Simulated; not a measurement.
Runs of the program on SiNi. Symmetry: Pnma, No. 62, orthorhombic system. Conventional cell: a = 5.173 Å, b = 3.338 Å, c = 5.605 Å, α = 90.00°, β = 90.00°, γ = 90.00°. Ni (site symmetry m) is surrounded by 6 Si at 2.28 to 2.40 Å. Around Si (site symmetry m) lie 6 Ni at 2.28 to 2.40 Å.

```csv
task,level,cell,k mesh,cutoff (eV),basis error allowed,pressure (GPa),moment (μB),relaxed volume (Å³/atom),largest force (eV/Å)
projected density of states,PBE,as given,5 × 8 × 5,288,0.002 eV/atom,1.7,0.00,-,0.05
relaxation of cell and atoms,PBE,relaxed,4 × 6 × 4,-,0.002 eV/atom,0.0,0.00,(a),-
relaxation of cell and atoms,PBEsol,relaxed,4 × 6 × 4,-,0.002 eV/atom,0.0,0.00,11.81,-
band structure,r2SCAN,as given,5 × 8 × 5,288,0.002 eV/atom,(b),0.00,-,0.14
single point,PBE,as given,5 × 8 × 5,314,0.001 eV/atom,1.7,0.00,-,0.05
relaxation of cell and atoms,LDA,relaxed,4 × 6 × 4,-,0.002 eV/atom,0.0,0.00,11.52,0.01
```

Alike in all rows: potentials or basis all-electron LAPW, scalar-relativistic; spin collinear, ferromagnetic start; smearing fermi-dirac 0.05 eV.

Question: Fill in the values left out.

Answer: (a) 12.22; (b) -3.2.

Caveats: the k mesh is thin for a metal, which can move the energy by tens of meV per atom (some runs).

Not every run made on this cell is shown here.

Timing: 6 timed runs behind this (inputs of 8 atoms) took 35 s to 4.5 min of wall time each (median 2.2 min), on 4 threads of various AMD EPYC and Intel Xeon processors. Among them: PBE single point, 35 s; r2SCAN band structure, 1.7 min; LDA cell relaxation, 2.7 min; PBEsol cell relaxation, 2.8 min; PBE cell relaxation, 4.5 min. This isn't a like-for-like benchmark. The hosts were shared, and the program was a development build.
